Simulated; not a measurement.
## Elastic constants of NbN at 7 GPa (stress–strain coefficients): input and output

Level of theory: DFT LDA, scalar-relativistic, plane waves, PAW.

Launched with:
```bash
dft run input.yaml --threads 1 --pin off --max-ram 3072MiB --backend cpu --events-out ev --progress --plain --runs-dir out
```

Input (bare energies are in eV):
```yaml
crystal:
  lattice:
    - [2.9251944941, 0.0, 0.0]
    - [-1.4625972471, 2.5332927429, 0.0]
    - [0.0, 0.0, 5.4385371129]
  atoms:
    - { symbol: Nb, position: [0.3333333333, 0.6666666667, 0.25] }
    - { symbol: Nb, position: [0.6666666667, 0.3333333333, 0.75] }
    - { symbol: "N", position: [0.0, 0.0, 0.0] }
    - { symbol: "N", position: [0.0, 0.0, 0.5] }
basis:
  ecutwfc: 420
kpoints:
  mp_grid: { grid: [18, 18, 8] }
hamiltonian:
  xc: lda
scf:
  occupations: { method: fermi_dirac, width: 0.15 }
output:
  forces: true
  stress: true
  eigenvalues: true
elastic:
  mode: relaxed_ion
  amplitude: 0.005
  stencil: two_point
```

From the output:
```
--- Elastic constants: 3 strain directions × 2 members + reference (group order 24) ---
  dense FFT box of the reference and of every strained cell: 20×20×40
  strains applied: 11, 33, 23; error gains: componentwise 1.00 (the most a stress slope's error grows in a printed constant), spectral 1.41 (1 for all six strains in a standard setting)
  C = ∂σ_k/∂η_j (tension-positive GPa; Voigt order 11 22 33 23 13 12):
       684.395    256.478    219.941      0.000     -0.000     -0.000
       256.478    684.395    219.941      0.000     -0.000      0.000
       219.895    219.895    727.360      0.000     -0.000     -0.000
        -0.000      0.000     -0.000    238.038      0.000     -0.000
        -0.000      0.000      0.000      0.000    238.038     -0.000
         0.000      0.000      0.000      0.000     -0.000    213.958
  reference stress σ⁰ (GPa):     -6.997     -6.997     -6.999     -0.000     -0.000     -0.000
  C* (energy form; C + prestress term) asymmetry max|C*_kj − C*_jk| = 4.843e-2 GPa — a small one proves nothing (zero by symmetry where the batch's group is 432, −43m or m−3m); a large one is finite-difference/SCF noise where every solve ...
  moduli (Voigt/Reuss/Hill, GPa): K = 387.64/387.64/387.64   G = 231.33/230.33/230.83   E = 577.80   ν = 0.252
  mechanically stable: yes (min eigenvalue of sym C = 213.96 GPa)
  the stresses are not corrected for the forces that the relaxations left standing (`elastic.f_tol`)
  strain η (Voigt 11):  stress-route row diagonal C_11 = 684.39 GPa, energy-path curvature d²(F+E_count+ΔE)/dδ²/Ω₀ = 684.34 GPa
         δ    σ_11 (GPa) F (eV) n_scf n_hpsi n_pw
    -5.000e-3     -10.4697       -9638.4431007       2   92228    802   relax 3 steps, max|allowed force component| 2.20e-6 eV/Å
     5.000e-3      -3.6257       -9638.4607681       2   92179    808   relax 3 steps, max|allowed force component| 2.09e-7 eV/Å
  strain η (Voigt 33):  stress-route row diagonal C_33 = 727.36 GPa, energy-path curvature d²(F+E_count+ΔE)/dδ²/Ω₀ = 727.28 GPa
         δ    σ_33 (GPa) F (eV) n_scf n_hpsi n_pw
    -5.000e-3     -10.6763       -9638.4429742       8   84169    804   relax 0 steps, max|allowed force component| 6.48e-17 eV/Å
     5.000e-3      -3.4028       -9638.4606102       7   74310    816   relax 0 steps, max|allowed force component| 1.02e-16 eV/Å
  strain η (Voigt 23):  stress-route row diagonal C_44 = 238.04 GPa, energy-path curvature d²(F+E_count+ΔE)/dδ²/Ω₀ = 241.54 GPa
         δ    σ_23 (GPa) F (eV) n_scf n_hpsi n_pw
    -5.000e-3      -1.1902       -9638.4533234       2  141691    805   relax 3 steps, max|allowed force component| 5.98e-6 eV/Å
     5.000e-3       1.1902       -9638.4533234       2  141690    805   relax 3 steps, max|allowed force component| 5.21e-6 eV/Å
```

The run took 12 min on 1 thread of Intel(R) Xeon(R) Processor @ 2.50GHz (Skylake/Cascade Lake), with other jobs on the host, peak memory 0.82 GiB.

In a metal, frequencies and elastic constants depend on the k mesh and the smearing, soft modes and shear constants most. Other phases may be more stable at this pressure.

This form isn't the usual stable structure of the compound at low pressure.